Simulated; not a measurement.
## Generalised stacking fault in Al2O3

Method: DFT r2SCAN, scalar-relativistic, plane waves, PAW. Settings: plane waves to 500 eV, k-mesh 7×5×3 (Γ-centred), Gaussian smearing 0.05 eV. No spin polarisation. Energies are free energies at this smearing, counted from the undisturbed cell; pressure is positive in compression.

Reference structure (relaxed at this level; this form isn't the usual structure):

```
Al O
1.0
     0.00000    0.00000   -2.99543
    -4.62895    0.00000    0.00000
     0.00000    9.60880    0.00000
Al O
4 6
Direct
  0.50000 0.58504 0.91540
  0.50000 0.41496 0.25380
  0.00000 0.08504 0.75380
  0.00000 0.91496 0.41540
  0.50000 0.26735 0.80720
  0.00000 0.00000 0.58460
  0.00000 0.23265 0.30720
  0.00000 0.76735 0.86200
  0.50000 0.73265 0.36200
  0.50000 0.50000 0.08460
```

The cut lies on the cell's a–b face, a (0 1 0) plane (indices in the standard cell, whose axes needn't be the Cartesian ones shown) of area 13.87 Å², between layers 1.63 Å apart. Vector c is tilted by f times 0·a + 1·b (length 4.629 Å) with the atoms' Cartesian places fixed: one unrelaxed fault a cell.

Question: Over the sampled range (0.0000 to 0.9167), is the undisturbed cell the lowest point?

Answer: Yes, every other sampled point lies higher.

Question: Does the gap on the k-mesh survive along the scan?

Answer: It is 4.12 eV in the undisturbed cell and reads zero at f = 0.5833. Where the gap reads zero the k-mesh, chosen for the insulator, is on the coarse side.

The scan:

| f | γ (mJ/m²) |
| --- | --- |
| 0.0000 | 0 |
| 0.0833 | 184 |
| 0.1667 | 537 |
| 0.2500 | 1188 |
| 0.3333 | 2240 |
| 0.4167 | 3372 |
| 0.5000 | 4170 |
| 0.5833 | 4339 |
| 0.6667 | 3787 |
| 0.7500 | 2681 |
| 0.8333 | 1362 |
| 0.9167 | 336 |

Cost: 12 runs of about 6.3 core-minutes in all, on Arm Neoverse V2 (shared hosts).